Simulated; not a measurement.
# Contact densities of RbCl against volume

```
Rb Cl
1.0
     3.74200    0.00000    0.00000
     0.00000    3.74200    0.00000
     0.00000    0.00000    3.74200
Rb Cl
1 1
Cartesian
  0.0000 0.0000 0.0000
  1.8710 1.8710 1.8710
```

Atoms are numbered in the order listed.

The cell is COD entry 1011313, as deposited and not checked against the literature; nothing was relaxed.

Computed with DFT, LDA, all-electron PAW with datasets made for the crystal, scalar-relativistic.

Settings: a Γ-centred 7×7×7 k mesh, Fermi–Dirac smearing of 0.02 eV, cutoff 240 eV (chosen by the program for this cell), no spin polarisation.

The contact density is the mean electron density over the nuclear volume; its changes follow the s electrons' response to bonding and compression. Changes below are taken from the unscaled cell, where it is 360390 e/Å³ at Rb1, 23928.6 e/Å³ at Cl2.

Volumes at which the program chose other datasets or cutoffs are left out.

The datasets are made afresh for each cell, so very small changes are uncertain.

Q: Does compression raise or lower the contact density at Cl2?

A: It lowers it, by 0.22 e/Å³ over the whole range.

Q: Tabulate the changes with volume.

A: 
```
V/V(cell)  P (GPa)  Δρ(0) Rb1 (e/Å³)  Δρ(0) Cl2 (e/Å³)
   0.9800      1.7              0.19             -0.06
   0.9900      1.3              0.09             -0.03
   1.0000      1.0              0.00              0.00
   1.0100      0.7             -0.09              0.03
   1.0200      0.4             -0.18              0.06
   1.0400     -0.1             -0.36              0.11
   1.0600     -0.6             -0.53              0.16
```

Cost: 7 timed runs behind this (inputs of 2 atoms) took 2.4 to 6.2 s of wall time each (median 2.6 s), on one thread of Arm Neoverse V1 or Intel Xeon Platinum 8375C (Ice Lake). Launch command: `dft run input.yaml --threads 1 --pin off --max-ram 3072MiB --backend cpu --events-out ev --progress --plain --runs-dir out`. The hosts were shared, so the times are rough. The program was a development build.
